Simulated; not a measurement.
# WO₃ — field gradients at the nuclei

The cell is a Materials Project structure (computed, not necessarily an observed phase), atoms as given.

Space group P4/ncc:1 (No. 130); a = 5.2366, c = 7.8992 Å.

| site | Wyckoff | site symmetry | x | y | z |
| --- | --- | --- | --- | --- | --- |
| W | 4c | 4.. | 0.0000 | 0.5000 | 0.2167 |
| O5 | 8f | ..2 | 0.2970 | 0.2970 | 0.7500 |
| O13 | 4c | 4.. | 0.0000 | 0.5000 | 0.9942 |

One atom of each set is listed.

Method: Kohn–Sham DFT, r2SCAN, plane waves and PAW, scalar-relativistic, 500 eV cutoff, Γ-centred 4×4×3 k-points, Fermi–Dirac smearing 0.02 eV.

Conventions: |V_zz| ≥ |V_yy| ≥ |V_xx|, η = (V_xx − V_yy)/V_zz, C_Q = eQV_zz/h.

O-17: I = 5/2, Q = -25.58 mb. Nuclear quadrupole moments: year-2017 set (Pyykkö).

Q: Give the quadrupolar parameters of the distinct sites.

A: 

```
site  atoms                     first shell  V_zz (10²¹ V/m²)     η  C_Q (MHz)
   W      4              6 O at 1.76–2.19 Å             19.32  0.00          –
  O5      8       2 W at 1.90 Å, angle 159°              4.81  0.41      -2.97
 O13      4  2 W at 1.76–2.19 Å, angle 180°              1.90  0.00      -1.17
```

An axis of threefold or higher order runs through W and O13, so V_zz lies along it and η is zero.

W has no stable isotope with a ground-state quadrupole moment in the table, so no C_Q is given.

The largest force is 0.5 eV/Å, so the atoms aren't at the calculated equilibrium and relaxing them would move these values. Without spin–orbit coupling the gradients at and beside W can be off by some per cent, at some sites by more.

Hardware: 1 thread of Arm Neoverse V1 (aarch64; 8 cores open to the job, memory cap 2.5 GiB, no GPU), a shared host with a load of 0.2 a core. Wall time 39 s, CPU time 39 s, peak memory 0.94 GiB.
